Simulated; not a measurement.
ScHO₂, one structure, two calculations

Cell: a Materials Project structure (computed, not necessarily an observed phase).

Space group Pnma (No. 62); a = 10.3150, b = 3.2196, c = 4.7673 Å.

```csv
site,Wyckoff,site symmetry,x,y,z
Sc,4c,.m.,0.3557,0.2500,0.4276
H,4c,.m.,0.5925,0.2500,0.1140
O9,4c,.m.,0.6941,0.2500,0.8186
O13,4c,.m.,0.5598,0.2500,0.3090
```

One atom of each set is listed.

First run. The numbers come from a DFT calculation (PBE, plane waves and PAW, scalar-relativistic, 420 eV cutoff, Γ-centred 2×6×4 k-points, Fermi–Dirac smearing 0.02 eV).

```tsv
site	V_zz (10²¹ V/m²)	η
Sc	1.92	0.93
H	3.25	0.02
O9	0.60	0.78
O13	9.18	0.04
```

Second run. The same atoms and settings, except that the functional is r2SCAN and the cutoff is 500 eV.

(1) Given the first result, estimate the second.

## Answers

(1) 

| site | V_zz | η | change of V_zz |
| --- | --- | --- | --- |
| Sc | 1.94 | 0.88 | +0.02 |
| H | 3.15 | 0.02 | -0.10 |
| O9 | 0.62 | 0.43 | +0.02 |
| O13 | 9.51 | 0.03 | +0.33 |

The largest change of V_zz is on O13, from 9.18 to 9.51. In per cent, |V_zz| changes by +1 on Sc, -3 on H, +3 to +4 on O (all sites that start above 0.5). Where |V_zz| stays above 0.1, η moves most on O9, from 0.78 to 0.43.

For the first run: The largest force is 0.3 eV/Å, so the atoms aren't at the calculated equilibrium and relaxing them would move these values.

Of two timed runs behind this (inputs of 16 atoms), the shorter took 23 s of wall time and the longer 54 s, on one thread of Arm Neoverse V1. Launch command: `dft run input.yaml --threads 1 --pin off --max-ram 2560MiB --backend cpu --events-out ev --progress --plain --runs-dir out`. The hosts were shared with other jobs. The program was a development build.
